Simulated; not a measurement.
TiRh under strain

Method: DFT PBEsol, scalar-relativistic, plane waves, PAW. (420 eV cutoff, 14×14×14 k-mesh, Gaussian smearing of 0.10 eV, no spin polarisation)

Starting point, cell and atoms relaxed:

```
Ti Rh
1.0
     3.07082    0.00000    0.00000
     0.00000    3.07082    0.00000
     0.00000    0.00000    3.07082
Ti Rh
1 1
Cartesian
  1.5354 1.5354 1.5354
  0.0000 0.0000 0.0000
```

Deformation: uniaxial strain along a, with the lengths of b and c and the atoms relaxed and the angles held, all within the symmetry that the strain leaves. Energies are extrapolated to zero smearing. The reference was relaxed within its own symmetry and isn't a minimum along this strain.

Q: Give the structure at -2.0 %.

A:
```
Ti Rh
1.0
     3.00940    0.00000    0.00000
     0.00000    3.10716    0.00000
     0.00000    0.00000    3.10716
Ti Rh
1 1
Direct
  0.50000 0.50000 0.50000
  0.00000 0.00000 0.00000
```
Space group P4/mmm (123), -1.3 meV/atom over the relaxed crystal.

Wall-clock times with 2 atoms in the input, where recorded: PBEsol single point, 3.5 s; PBEsol cell relaxation (6 runs), 22 to 32 s each. They ran on one thread (processor not recorded). The times give a sense of scale, and aren't a controlled comparison. The program was a development build.
